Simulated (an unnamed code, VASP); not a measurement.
# PbO: VASP beside the unnamed code

Aim: how closely do two programs agree when they are given the same cell, functional and k mesh? The cell is taken from a series of runs on this material, whose earlier steps may have relaxed, scaled, displaced or heated it; both programs get it as it stands.

Main program and level: unnamed code; plane waves, with VASP 6.6.1 beside it; HSE06.

**1. The starting structure**

Symmetry: Pca2_1, No. 29, orthorhombic system. The conventional cell has a = 5.791 Å, b = 7.555 Å, c = 5.452 Å, α = 90.00°, β = 90.00°, γ = 90.00°. Nearest to Pb lie 3 O at 2.25 to 2.26 Å. Nearest to O lie 3 Pb at 2.25 to 2.26 Å. Farther neighbours and most contacts between anions are not listed.

As a file:

```cif
data_structure
_symmetry_space_group_name_H-M 'Pca2_1'
_symmetry_Int_Tables_number 29
_cell_length_a 5.7908
_cell_length_b 7.5551
_cell_length_c 5.4517
_cell_angle_alpha 90.000
_cell_angle_beta 90.000
_cell_angle_gamma 90.000
_cell_volume 238.51
loop_
_atom_site_label
_atom_site_type_symbol
_atom_site_symmetry_multiplicity
_atom_site_Wyckoff_symbol
_atom_site_fract_x
_atom_site_fract_y
_atom_site_fract_z
_atom_site_occupancy
Pb1 Pb 4 a 0.47408 0.32551 0.75248 1
O1 O 4 a 0.11567 0.40894 0.86705 1
```

**2. The unnamed code: single point, HSE06**

Unnamed-code runs on PAW files that the input asks for by source.

A single point takes one fixed geometry, so differences don't come from the geometry; what else differs is listed under the comparison.

Contents of input.yaml:

```yaml
crystal:
  lattice:
    - [0.0, 0.0, 5.4517]
    - [5.79079, 0.0, 0.0]
    - [0.0, 7.55512, 0.0]
  atoms:
    - { symbol: Pb, position: [0.752484, 0.474081, 0.3255086908] }
    - { symbol: Pb, position: [0.752484, 0.974081, 0.6744913092] }
    - { symbol: Pb, position: [0.252484, 0.525919, 0.6744913092] }
    - { symbol: Pb, position: [0.252484, 0.025919, 0.3255086908] }
    - { symbol: O, position: [0.86705, 0.115667, 0.4089421045] }
    - { symbol: O, position: [0.86705, 0.615667, 0.5910578955] }
    - { symbol: O, position: [0.36705, 0.384333, 0.4089421045] }
    - { symbol: O, position: [0.36705, 0.884333, 0.5910578955] }
kpoints:
  mp_grid: { grid: [2, 2, 2] }
hamiltonian:
  xc: hse06
  pseudopotentials: { kind: paw, source: dft }
scf:
  occupations: { method: fixed }
  n_extra_bands: 6
  lower_state_search: "off"
  convergence: { dr2_threshold: 1.0e-09 }
output:
  eigenvalues: true
```

Run with:

```console
dft run input.yaml --threads 8 --pin off --max-ram 18432MiB --backend cpu --events-out ev --progress --plain --runs-dir out
```

Numbers of over 12 decimals in the logs are rounded to 6 here.

Output:

```text
scf.n_extra_bands = 6 over 56 filled bands (N_el = 112.0): the run solves 62 bands
exact exchange: scf.exx.singularity resolves to wigner_seitz, which cuts the screened interaction at the faces of the exchange supercell's Wigner-Seitz cell, so that each pair interacts once, at the shortest of its separations (the periodic images that this leaves out come, for a point-like exchange hole, to about 0.001 eV on a filled level). The cut falls within the interaction's reach, and what an exchange supercel [...]
Engine: dft, aarch64-unknown-linux-gnu
Pseudopotentials: kind: paw
Pseudopotential: Pb, paw, valence charge 22, recommended cutoff 580 eV (normal), Pb.paw
Pseudopotential: O, paw, valence charge 6, recommended cutoff 930 eV (normal), O.paw
Functional definition: HSE06
  parameter a = 0.25
  parameter omega = 0.11/bohr
  exchange = pbe_x - a*pbe_x_sr(omega) + a*exact_x_sr(omega)
  correlation = pbe_c
davidson cushion auto → on  (no smearing: the cushion is to keep the highest requested band from converging to the state above it; pin scf.eigensolver.cushion to override)
Crystal: 8 atoms, lattice volume = 238.512 Å³
Basis set: ecut = 930 eV, 15371 PW (Γ)
Bands: 62, of which v1, the nominal top of the filled ones, is band 56 counted from 1 (55 counted from 0)
Symmetry: 4 space group operations
Space group: Pca21 (ITA 29), of the structure as read, at distance tolerance 6.2e-5 Å
k-points: 8
Non-local potential: Pb, projectors of the file, l = 0: 3, l = 1: 3, l = 2: 3, l = 3: 2
Non-local potential: O, projectors of the file, l = 0: 2, l = 1: 2, l = 2: 1
PAW form: soft (Blöchl's): semilocal exchange-correlation on the pseudo side does not see the compensation charge
PAW frozen core: Pb, regenerated for the run's functional, and the local potential with it (the file was generated under x = pbe(κ = 0.804, μ = 0.219515), c = pbe(β = 0.066725))
PAW frozen core: O, regenerated for the run's functional, and the local potential with it (the file was generated under x = pbe(κ = 0.804, μ = 0.219515), c = pbe(β = 0.066725))
PAW one-centre angular grid: Pb, 590 points (default); XC on 64 Gauss nodes
PAW one-centre angular grid: O, 110 points (default); XC on 64 Gauss nodes
Initial density: superposition of atomic densities (chi_scale 0.1, normalization cell, long waves kept (reshape's long-wave potential 0.40 eV rms))
Initial wavefunctions: pseudopotential atomic-orbital guess
Functional: x = pbe(κ = 0.804, μ = 0.219515), c = pbe(β = 0.066725), warm-up for x = pbe(κ = 0.804, μ = 0.219515) + 0.25 (exact − pbe) at short range (hse, ω = 0.207870 Å⁻¹), c = pbe(β = 0.066725); HSE06 as pw.x's `hse` composes it (authors' and Libxc's form: `xc: wpbeh`)
SCF iter   1: F=—  HF=-63441.730178 eV  |F-HF|=—  |Δ(HF+E_count)|=         —  Δρ=3.78e-2  dr2=4.05e0  ethr=1.00e-1  ⟨swp⟩=4.1  Hψ=1308  notcnv=0
preconditioner: auto → none  [insulator: Δε(μ)=3.177 eV  Ē_g=14.984 eV  n_scr=52 (ndim 8)  ℏωp=21.5 eV  f_vac=0.295]
SCF iter   2: F=—  HF=-63441.209153 eV  |F-HF|=—  |Δ(HF+E_count)|=   5.21e-1  Δρ=3.71e-2  dr2=2.40e0  ethr=3.62e-3  ⟨swp⟩=3.4  Hψ=1322  notcnv=0
SCF iter   3: F=—  HF=-63440.951255 eV  |F-HF|=—  |Δ(HF+E_count)|=   2.58e-1  Δρ=1.51e-2  dr2=8.28e-1  ethr=2.14e-3  ⟨swp⟩=3.0  Hψ=1238  notcnv=0
SCF iter   4: F=—  HF=-63440.838001 eV  |F-HF|=—  |Δ(HF+E_count)|=   1.13e-1  Δρ=6.91e-3  dr2=1.40e-1  ethr=7.39e-4  ⟨swp⟩=2.5  Hψ=1105  notcnv=0
iter 5 solved again at ethr=6.50e-6 eV; its pass at ethr=1.25e-4 eV (dr2=7.28e-3 eV) is discarded
SCF iter   5: F=—  HF=-63440.824962 eV  |F-HF|=—  |Δ(HF+E_count)|=   1.30e-2  Δρ=1.59e-3  dr2=7.27e-3  ethr=6.50e-6  ⟨swp⟩=2.9  Hψ=2278  notcnv=0
SCF iter   6: F=-63440.825124 eV  HF=-63440.825038 eV  |F-HF|=8.52e-5  |Δ(HF+E_count)|=   7.67e-5  Δρ=3.65e-4  dr2=1.46e-4  ethr=6.49e-6  ⟨swp⟩=3.0  Hψ=1181  notcnv=0
SCF 1 stopped early in 6 iterations: F = -63440.825124 eV  dr2 = 1.46e-4
  greatest PAW one-centre occupation: 1.000 electrons in one spin orbital (limit 2), on the Pb atom at site 1 (counted from 0), in its partial waves of l = 0
Initial density: handed on by an earlier stage of this run
Initial wavefunctions: those handed on with the density
Functional: x = pbe(κ = 0.804, μ = 0.219515) + 0.25 (exact − pbe) at short range (hse, ω = 0.207870 Å⁻¹), c = pbe(β = 0.066725); HSE06 as pw.x's `hse` composes it (authors' and Libxc's form: `xc: wpbeh`)
Exchange kernel: α = 0.2500, screened, ω = 0.2079 Å⁻¹, Wigner–Seitz truncation, v(0) = 978.9458 eV·Å³, q-mesh 2×2×2, nearest image of the exchange supercell L = 10.90 Å, pair-density grid 40×40×54, without the augmentation charges, whose exchange is taken in its separable form by FFT convolution over the k-point mesh (sized by the pseudopotential files, 60×60×80 at the most), smooth part of the exact exchange by density-matrix convolution
Frozen-core exchange: fock
SCF iter   1: F=—  HF=-63450.626519 eV  |F-HF|=—  |Δ(HF+E_count)|=         —  Δρ=7.65e-3  dr2=1.65e-1  ethr=1.30e-6  ⟨swp⟩=6.4  Hψ=2522  notcnv=0
preconditioner: auto → none  [insulator: Δε(μ)=3.751 eV  Ē_g=16.543 eV  n_scr=52 (ndim 8)  ℏωp=21.5 eV  f_vac=0.337]
SCF iter   2: F=—  HF=-63450.580643 eV  |F-HF|=—  |Δ(HF+E_count)|=   4.59e-2  Δρ=1.95e-3  dr2=1.02e-2  ethr=1.30e-6  ⟨swp⟩=4.1  Hψ=2002  notcnv=0
SCF iter   3: F=—  HF=-63450.615910 eV  |F-HF|=—  |Δ(HF+E_count)|=   3.53e-2  Δρ=1.14e-3  dr2=2.62e-3  ethr=1.30e-6  ⟨swp⟩=4.0  Hψ=1634  notcnv=0
SCF iter   4: F=—  HF=-63450.615172 eV  |F-HF|=—  |Δ(HF+E_count)|=   7.38e-4  Δρ=1.71e-4  dr2=1.14e-4  ethr=1.30e-6  ⟨swp⟩=3.0  Hψ=1370  notcnv=0
SCF iter   5: F=—  HF=-63450.615804 eV  |F-HF|=—  |Δ(HF+E_count)|=   6.32e-4  Δρ=1.83e-4  dr2=8.31e-5  ethr=5.09e-8  ⟨swp⟩=4.0  Hψ=1683  notcnv=0
SCF iter   6: F=-63450.615783 eV  HF=-63450.615784 eV  |F-HF|=9.52e-7  |Δ(HF+E_count)|=   1.97e-5  Δρ=1.81e-5  dr2=2.41e-6  ethr=5.09e-8  ⟨swp⟩=3.0  Hψ=1226  notcnv=0
SCF 2 stopped early in 6 iterations: F = -63450.615783 eV  dr2 = 2.41e-6
  greatest PAW one-centre occupation: 1.000 electrons in one spin orbital (limit 2), on the Pb atom at site 3 (counted from 0), in its partial waves of l = 0
hybrid outer 1: dexx = +4.315e-2 eV, tail = 3.20e-5 eV
Exchange kernel: α = 0.2500, screened, ω = 0.2079 Å⁻¹, Wigner–Seitz truncation, v(0) = 978.9458 eV·Å³, q-mesh 2×2×2, nearest image of the exchange supercell L = 10.90 Å, pair-density grid 40×40×54, without the augmentation charges, whose exchange is taken in its separable form by FFT convolution over the k-point mesh (sized by the pseudopotential files, 60×60×80 at the most), smooth part of the exact exchange by density-matrix convolution
Frozen-core exchange: fock
SCF iter   1: F=—  HF=-63450.616137 eV  |F-HF|=—  |Δ(HF+E_count)|=         —  Δρ=3.24e-5  dr2=2.44e-6  ethr=1.43e-7  ⟨swp⟩=3.4  Hψ=1268  notcnv=0
preconditioner: auto → none  [insulator: Δε(μ)=3.677 eV  Ē_g=16.474 eV  n_scr=52 (ndim 8)  ℏωp=21.5 eV  f_vac=0.342]
SCF iter   2: F=—  HF=-63450.616137 eV  |F-HF|=—  |Δ(HF+E_count)|=   3.79e-7  Δρ=1.48e-5  dr2=5.02e-7  ethr=1.88e-9  ⟨swp⟩=3.4  Hψ=1467  notcnv=0
SCF iter   3: F=—  HF=-63450.616138 eV  |F-HF|=—  |Δ(HF+E_count)|=   1.23e-6  Δρ=9.95e-6  dr2=2.40e-7  ethr=3.02e-10  ⟨swp⟩=4.6  Hψ=1317  notcnv=0  defer=2
iter 4 solved again at ethr=2.84e-12 eV; its pass at ethr=2.05e-10 eV (dr2=3.18e-9 eV) is discarded
SCF iter   4: F=—  HF=-63450.616138 eV  |F-HF|=—  |Δ(HF+E_count)|=   5.73e-8  Δρ=1.39e-6  dr2=8.47e-9  ethr=4.54e-12 (applied; sched 2.84e-12)  ⟨swp⟩=3.0  Hψ=2364  notcnv=0
SCF iter   5: F=—  HF=-63450.616138 eV  |F-HF|=—  |Δ(HF+E_count)|=   5.27e-8  Δρ=1.92e-6  dr2=1.05e-8  ethr=6.09e-12 (applied; sched 2.84e-12)  ⟨swp⟩=5.4  Hψ=1536  notcnv=0  defer=3
SCF iter   6: F=-63450.616138 eV  HF=-63450.616138 eV  |F-HF|=4.00e-10  |Δ(HF+E_count)|=   2.63e-9  Δρ=5.62e-7  dr2=9.00e-10  ethr=5.38e-12 (applied; sched 2.84e-12)  ⟨swp⟩=3.0  Hψ=1372  notcnv=0
SCF 3 converged in 6 iterations: F = -63450.616138 eV  dr2 = 9.00e-10
hybrid outer 2: dexx = +1.636e-6 eV, tail = 6.40e-9 eV, Δε = 7.68e-4 eV (about 1.04e-5 eV left of the loop's levels)
hybrid SCF converged: 2 outer / 12 inner (+6 warm-up), last move |dexx| = 1.64e-6 eV, tail = 6.40e-9 eV
Stability not checked: this state was not tested for a lower state beside it, because the functional holds exact exchange (a hybrid, or Hartree-Fock), whose exchange loop this test does not read (fock_operator; see scf.lower_state_search)
Free energy (F): -63450.616138 eV
Frozen-core exchange: fock
Harris-Foulkes:  -63450.616138 eV  (|F-HF|=4.00e-10)
Internal energy: -63450.616138 eV  (E = F + TS)
E sigma→0 (E₀):  -63450.616138 eV
Fermi energy:    4.063916 eV
--- Per-component energies (eV) ---
  E_band       = -3611.197852
  E_kinetic    = 4168.619243
  E_local      = -31337.579955  (includes V_loc(G=0)·N_el)
  E_nonlocal   = 5905.357072
  E_hartree    = 11274.110878
  E_xc         = -1047.283952
  E_vxc        = -1279.945597  (∫ρ·V_xc dr)
  E_exx        = -437.948703  (= α·E_x^exact, valence–valence)
  E_paw        = -42483.993688  (= ΣΔE_a)
  E_vpaw       = -2739.973898  (= ΣTr[D̂ρ^β])
  E_aug_tail   = -0.000009  (compensation charges beyond the density's cutoff)
  E_ewald      = -9484.930281
  E_core_change = -6.966742  (= ΣΔE_core)
  E_smearing   = -0.000000  (= −TS)
  E_closure    = 0.000000  (closes the sum)
  Σ components = -63450.616138   (vs F -63450.616138, Δ=0.00e0)
--- Band table (eV; the first three rows and the last of 8) ---
  k-point 0: bands = [... 52 lower, 2.9425, 3.3317, 3.7621, 4.0639, 7.8744, 8.4902, 9.0043, 9.5073, ... 2 higher]
  k-point 1: bands = [... 52 lower, 2.9785, 3.3932, 3.7908, 3.8017, 7.9321, 9.0257, 9.1206, 9.3388, ... 2 higher]
  k-point 2: bands = [... 52 lower, 3.0015, 3.0015, 3.6166, 3.6166, 8.9250, 8.9250, 9.3034, 9.3034, ... 2 higher]
  k-point 7: bands = [... 52 lower, 3.1823, 3.1823, 3.1823, 3.1823, 7.7406, 7.7406, 7.7406, 7.7406, ... 2 higher]
```

Wall time 99 s (8 threads of Arm Neoverse V1, shared host); peak memory 17 GiB.

The column dr2 measures how far the density is from self-consistency, as an energy; F and HF (Harris–Foulkes) agree once it is small.

(Continued in part 2 of 2.)

[Lines on the potential files, build, host, timing and source positions are cut from VASP's logs without a mark.]

[Logs are printed without paths, hosts, clocks, repeated set-up lines and the standing remarks that a program may print on its own settings, such as how far it seeks lower states.]

[Hosts, paths, dates, database ids (printed as entryN), source tags and the programs' standing remarks are cut or masked in the printed files.]

[VASP runs that did not converge can be left out without a line of their own.]
